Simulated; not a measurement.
Level of theory: DFT PBE, scalar-relativistic, plane waves, PAW. Settings: cutoff 420 eV, Γ-centred meshes spaced at most about 0.3 Å⁻¹, and about 0.25 Å⁻¹ or finer for metals (2π included), Gaussian smearing. Spin is collinear in cells that carry moments; the others ran without spin or lost their moments.

Temperature and zero-point effects are left out.

Two relaxed structures of Cr₃Ge:

A. (opposed, unequal moments (Cr +3.3, Cr -0.3 μB) on the magnetic atoms, averaged by element; signs in the order of the file + 0 − −)

```xyz
4
Lattice="4.1729 0.0000 0.0000 -2.0865 3.6139 0.0000 0.0000 0.0000 4.8397" Properties=species:S:1:pos:R:3 pbc="T T T"
Cr    0.0000    0.0000    2.4199
Ge    0.0000    0.0000    0.0000
Cr    0.0000    2.4092    0.0000
Cr    2.0865    1.2046    0.0000
```

B. (no moments)

```xyz
4
Lattice="3.6625 0.0000 0.0000 0.0000 3.6625 0.0000 0.0000 0.0000 3.6625" Properties=species:S:1:pos:R:3 pbc="T T T"
Cr    0.0000    1.8313    1.8313
Cr    1.8313    0.0000    1.8313
Cr    1.8313    1.8313    0.0000
Ge    0.0000    0.0000    0.0000
```

Task: Which form is favoured at zero pressure, and by what margin per atom?

Result: B is lower, by 0.84 eV/atom. A has the Li3N type, space group P6/mmm (No. 191), 18.2 Å³/atom and no gap on its mesh; B has the Cu3Au (L1_2) type, space group Pm-3m (No. 221), 12.3 Å³/atom and no gap. Counting Cr atoms around Ge (those within 1.25 times the shortest such distance or 1.15 times the sum of covalent radii), A has Ge 8 and B has Ge 12. Their magnetic states differ too. The denser one is the lower, and pressure would at first widen the difference. Even the lower one lies +0.16 eV/atom against the reference forms of the elements (uncorrected), so neither is stable at this level. In A, Cr on a site of symmetry 6/mmm is surrounded by 2 Ge at 2.42 Å; Ge has 8 Cr at 2.41–2.42 Å; Cr on a site of symmetry -6m2 is surrounded by 3 Cr at 2.41 Å and 3 Ge at 2.41 Å. In B, Cr is surrounded by 4 Ge at 2.59 Å and 8 Cr at 2.59 Å; Ge has 12 Cr at 2.59 Å. Both come from invented guesses. The lowest form computed isn't among them: it has the A15 type, space group Pm-3n (No. 223), 12.0 Å³/atom, is reached from a Materials Project cell and lies 269 meV/atom below the best shown.

A magnetic state wasn't ruled out in cells without spin, among them Pm-3m. The magnetic state reached may not be the lowest. Cells relaxed within their symmetry can be saddle points. Some structure types and database cells were kept out of the candidates from the start, so a known form may be missing.
